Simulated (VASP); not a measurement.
# AgI (F-43m) in VASP: further runs, part 2 of 2

VASP 6.6.1. Earlier steps stand in the parts before.

### Step 3. Relaxation of cell and atoms, RPBE

INCAR reads:

```
SYSTEM = AgI
PREC = Accurate ; ENCUT = 600
EDIFF = 1E-6 ; ISMEAR = 0
SIGMA = 0.02 ; LREAL = .False.
LASPH = .True. ; NELM = 100
ALGO = Normal ; ISIF = 3
LWAVE = .False. ; LCHARG = .False.
GGA = RP ; IBRION = 2
NSW = 100 ; EDIFFG = -0.005
```

KPOINTS reads:

```
Automatic mesh
0
Gamma
  8 8 8
  0 0 0
```

POSCAR reads:

```
AgI
1.0
    0.0000000000      3.3942678879      3.3942678879
    3.3942678879      0.0000000000      3.3942678879
    3.3942678879      3.3942678879      0.0000000000
Ag I
1 1
Direct
    0.0000000000      0.0000000000      0.0000000000
    0.2500000000      0.2500000000      0.2500000000
```

Potentials or basis: VASP PAW PBE potentials, release 64 (Ag, I).

On the command line:

```sh
$ cat potpaw_PBE.64/Ag/POTCAR potpaw_PBE.64/I/POTCAR > POTCAR
$ mpirun -np 1 vasp_std > vasp.out
```

OUTCAR:

```text
SYSTEM = AgI
   PREC = Accurate
   ENCUT = 600
   EDIFF = 1E-6
   ISMEAR = 0
   LREAL = .False.
   LASPH = .True.
   NELM = 100
   ISIF = 3
   GGA = RP
   IBRION = 2
   NSW = 100
   EDIFFG = -0.005

 ion  position               nearest neighbor table
   1  0.000  0.000  0.000-   2 2.94   2 2.94   2 2.94   2 2.94
   2  0.250  0.250  0.250-   1 2.94   1 2.94   1 2.94   1 2.94

  LATTYP: Found a face centered cubic cell.
 ALAT       =     6.7885357758

  Lattice vectors:
[... 613 lines left out ...]
      8       0.6999      2.00000
      9       1.0547      2.00000
     10       5.7298      0.00000
     11       7.7166      0.00000
     12       8.4938      0.00000
     13       9.5108      0.00000

 [... further k-points ...]
[... 5 lines left out ...]
  --------------------------------------------------------------------------------------
  -------------------------------------------------------------------------------------
  Total        0.0019609      0.0019609      0.0019609      0.0000000      0.0000000      0.0000000
  in kB        0.0402255      0.0402255      0.0402255      0.0000000      0.0000000      0.0000000
  external PRESSURE =       0.0402255 kB  Pullay stress =       0.0000000 kB

 VOLUME and BASIS-vectors are now :
 -----------------------------------------------------------------------------
  energy-cutoff  :      600.00
  volume of cell :       78.10
      direct lattice vectors                 reciprocal lattice vectors
     0.000000000  3.392711279  3.392711279    -0.147374757  0.147374757  0.147374757
     3.392711279 -0.000000000  3.392711279     0.147374757 -0.147374757  0.147374757
     3.392711279  3.392711279 -0.000000000     0.147374757  0.147374757 -0.147374757

 POSITION                                       TOTAL-FORCE (eV/Angst)
 -----------------------------------------------------------------------------------
      3.39271     -0.00000      3.39271        -0.000000     -0.000000     -0.000000
      1.69636      1.69636      1.69636         0.000000      0.000000      0.000000
 -----------------------------------------------------------------------------------
    total drift:                                0.000000      0.000000      0.000000

  FREE ENERGIE OF THE ION-ELECTRON SYSTEM (eV)
  ---------------------------------------------------
  free  energy   TOTEN  =        -4.1583305693 eV

  energy  without entropy=       -4.1583305693  energy(sigma->0) =       -4.15833057

 reached required accuracy - stopping structural energy minimisation
```

OSZICAR:

```text
N       E                     dE             d eps       ncg     rms          rms(c)
DAV:   1     0.102315478194E+03    0.10232E+03   -0.82488E+03   762   0.129E+03
DAV:   2     0.444056352874E+00   -0.10187E+03   -0.96357E+02   829   0.232E+02
DAV:   3    -0.414440997222E+01   -0.45885E+01   -0.45717E+01   934   0.514E+01
[... 12 lines left out ...]
DAV:   1    -0.415867889029E+01   -0.35550E-03   -0.61300E-03   754   0.907E-01    0.131E-01
DAV:   2    -0.415835385592E+01    0.32503E-03   -0.97895E-04   754   0.449E-01    0.383E-02
DAV:   3    -0.415833118983E+01    0.22666E-04   -0.72486E-05   789   0.667E-02    0.282E-02
DAV:   4    -0.415833053986E+01    0.64997E-06   -0.11037E-05   774   0.366E-02    0.571E-03
DAV:   5    -0.415833056926E+01   -0.29405E-07   -0.18829E-06   529   0.187E-02
   2 F= -.41583306E+01 E0= -.41583306E+01  d E =-.670940E-05
```

CONTCAR:

```text
AgI
   1.00000000000000
     0.0000000000000000    3.3927112793671141    3.3927112793671141
     3.3927112793671141   -0.0000000000000000    3.3927112793671141
     3.3927112793671141    3.3927112793671141   -0.0000000000000000
  Ag              I
     1     1
Direct
     0.0000000000000000    1.0000000000000000    0.0000000000000000
     0.2500000000000000    0.2500000000000000    0.2500000000000000

  0.00000000E+00  0.00000000E+00  0.00000000E+00
  0.00000000E+00  0.00000000E+00  0.00000000E+00
```

Wall time 25 s (1 thread of Intel Xeon Platinum 8559C (Emerald Rapids), shared host); peak memory 0.25 GiB.

Results:

```
Free energy                            : -4.1583 eV
Relaxed volume                         : 39.05 Å³/atom
Relaxed cell                           : a = 4.798 Å, b = 4.798 Å, c = 4.798 Å, α = 60.00°, β = 60.00°, γ = 60.00°
Space group after relaxing (to 0.05 Å) : F-43m (No. 216)
Energy gained by relaxing              : 0.0 meV/atom
Ionic steps                            : 2
Pressure after relaxing                : 0.0 GPa
Band gap on the k mesh                 : 1.55 eV, direct
```

Final structure:
```
Ag I
1.0
     0.00000    3.39271    3.39271
     3.39271    0.00000    3.39271
     3.39271    3.39271    0.00000
Ag I
1 1
Direct
  0.00000 0.00000 0.00000
  0.25000 0.25000 0.25000
```

Caveat: the PAW data sets were made with another functional, which shifts forces and pressure a little; spin-orbit coupling is left out, which moves the levels of the heavy elements.
